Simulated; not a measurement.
Runs of the program on BN. It takes space group P6_3/mmc (No. 194, hexagonal). Conventional cell: a = 2.498 Å, b = 2.498 Å, c = 6.636 Å, α = 90.00°, β = 90.00°, γ = 120.00°. Around N (site symmetry -6m2) lie 3 B at 1.44 Å. B (site symmetry -6m2) has 3 N at 1.44 Å as nearest neighbours.

```tsv
level	cutoff (eV)	gap on the mesh (eV)	pressure (GPa)
PBE	480	4.29	5.0
LDA	483	4.09	-2.8
r2SCAN	480	(a)	1.1
PBEsol	480	(b)	(c)
```

Alike in all rows: task band structure; potentials or basis all-electron LAPW, scalar-relativistic; no spin polarisation; cell as given; k mesh 12 × 12 × 4; smearing fermi-dirac 0.05 eV; basis error allowed 0.002 eV/atom.

Problem. Estimate the missing entries.

Solution. (a) 4.84; (b) 4.18; (c) 2.1.

Caveats: this functional lacks dispersion, which binds the layers, so the pressure and a relaxed spacing across them are unreliable (some runs).

Run times: 4 timed runs behind this (inputs of 4 atoms) took 13 to 14 s of wall time each, on 2 threads of Arm Neoverse V1. The hosts were shared, so the times are rough. The program was a development build.
